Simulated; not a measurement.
The system is FeI2.

```
I Fe
1.0
     4.04000    0.00000    0.00000
    -2.02000    3.49874    0.00000
     0.00000    0.00000    6.75000
I Fe
2 1
Cartesian
  2.0200 1.1662 5.0625
  0.0000 2.3325 1.6875
  0.0000 0.0000 0.0000
```

Base run:

```yaml
Program: an electronic-structure code
Functional: PBEsol
Potentials_or_basis: built-in PAW
Cutoff: "420 eV (not typed: the program's choice for these potentials)"
k_mesh: 6 × 6 × 4
Occupations: fermi-dirac, width 0.05 eV
Spin: collinear spin, ferromagnetic start
Starting_moments: "[0.0, 0.0, 1.5] μB"
Fixed_moment: 1.5 μB
```

Its results: pressure -7.3 GPa; site moments I -0.07; Fe +1.63 μB; largest force 1.404 eV/Å.

Q: After a change of settings the same cell gave: pressure -6.4 GPa; site moments I -0.06; Fe +2.30 μB; largest force 1.235 eV/Å. Which change was it?
A. fixed moment from 1.5 μB to 6 μB; moments at the start from [0.0, 0.0, 1.5] to [0.0, 0.0, 6.0]
B. fixed moment from 1.5 μB to 4.5 μB; moments at the start from [0.0, 0.0, 1.5] to [0.0, 0.0, 4.5]
C. fixed moment from 1.5 μB to 2.2 μB; moments at the start from [0.0, 0.0, 1.5] to [0.0, 0.0, 2.2]
D. fixed moment from 1.5 μB to 3 μB; moments at the start from [0.0, 0.0, 1.5] to [0.0, 0.0, 3.0]

A: C.

Caveats: the cell's inner coordinates are idealised or old, which leaves forces on the atoms; this functional lacks dispersion, which binds the layers, so the pressure and a relaxed spacing across them are unreliable; the total moment is fixed, so each spin has its own Fermi level; the PAW data sets come from PBE, with cores solved anew for the run's functional, which leaves a small shift of forces and pressure; the thresholds are loose for stress.

Run times: 6 timed runs behind this (PBEsol single point; inputs of 3 atoms) needed 3 to 5.3 s of wall time each (median 3.6 s), on 2 threads of Intel Xeon Platinum 8559C (Emerald Rapids). Launch command: `dft run input.yaml --threads 2 --pin off --max-ram 5632MiB --backend cpu --events-out ev --progress --plain --runs-dir out`. The hosts were shared, and the program was a development build.
